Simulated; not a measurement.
## CaF2 with Na replacing Ca: what each run costs

CaF2 with Na replacing Ca, neutral cell. Cell: 24 atoms, space group Fm-3m, a = 7.724 Å, b = 7.724 Å, c = 7.724 Å, α = 60.00°, β = 60.00°, γ = 60.00°.

All runs are DFT with the program on 1 thread of Arm Neoverse V2 (aarch64; 8 cores open to the job, memory cap 3.0 GiB, no GPU), a shared host.

(1) Rank the runs by wall time, shortest first.
A. relaxation of the ions, PBE, collinear spin, 420 eV, 3×3×3 k-points, smearing 0.01 eV
B. single point, PBE, collinear spin, 420 eV, 3×3×3 k-points, smearing 0.01 eV
C. single point at relaxed positions, r2SCAN, collinear spin, 500 eV, 3×3×3 k-points, smearing 0.01 eV

Answers

(1) B (79 s, 0.82 GiB), C (2 min, 1.7 GiB), A (3.4 min, 0.85 GiB).
